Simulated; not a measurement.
RuF3 under changes of volume

One of the cells (21.315 Å³/atom); the others are scaled copies at fixed shape and fractional positions:

```
Ru F
1.0
     3.09945   -4.46435    0.00000
     3.09945    4.46435    0.00000
    -1.25746    0.00000    6.16178
Ru F
2 6
Direct
  0.00000 0.00000 0.00000
  0.00000 0.00000 0.50000
  0.12732 0.32050 0.38406
  0.85255 0.14745 0.75000
  0.67950 0.87268 0.11594
  0.87268 0.67950 0.61594
  0.14745 0.85255 0.25000
  0.32050 0.12732 0.88406
```

The cell comes from a database or a generator and needn't be the stable form of this composition.

- Program: an electronic-structure code
- Functional: PBE
- Potentials or basis: built-in PAW
- Cutoff: 420 eV (not typed: the program's choice for these potentials)
- k mesh: 6 × 6 × 5
- Occupations: fermi-dirac, width 0.05 eV
- Spin: no spin polarisation

| volume (Å³/atom) | energy over the lowest point (meV/atom) | pressure (GPa) | largest force (eV/Å) |
| --- | --- | --- | --- |
| 20.036 | 1.30 | 1.4 | 0.969 |
| 20.463 | 0.00 | -0.2 | 0.645 |
| 20.889 | ? | ? | ? |
| 21.315 | 8.97 | -2.9 | 0.633 |
| 21.741 | 18.41 | -4.0 | 0.832 |
| 22.168 | 30.68 | -5.0 | 1.013 |
| 22.594 | 45.39 | -5.9 | 1.179 |

**Question.** What does the run at 20.889 Å³/atom give?

**Answer.** Energy over the lowest point 2.70 meV/atom; pressure -1.6 GPa; largest force 0.429 eV/Å.

Worked out: A Birch-Murnaghan fit of order 3 (a polynomial in V^(-2/3)) to the other rows has its minimum at 20.38 Å³/atom with B0 = V·E''(V) = 74 GPa and B' = 4.7 at fixed shape and positions, which overstates the stiffness. It gives 2.71 meV/atom at 20.889 Å³/atom, against the run's 2.70, and -dE/dV = -1.7 GPa, against -1.6.

Energies are extrapolated to zero smearing.

Caveats: forces of over 1 eV/Å show positions far from the minimum, so gaps and moduli don't describe the material at rest (some runs).

Run times: 7 timed runs behind this (PBE single point; inputs of 8 atoms) took 5.4 to 8.8 s of wall time each (median 6.6 s), on 4 threads of Intel Xeon Platinum 8488C (Sapphire Rapids). Launch command: `dft run input.yaml --threads 4 --pin off --max-ram 10240MiB --backend cpu --events-out ev --progress --plain --runs-dir out`. The hosts were shared with other jobs. The program was a development build.
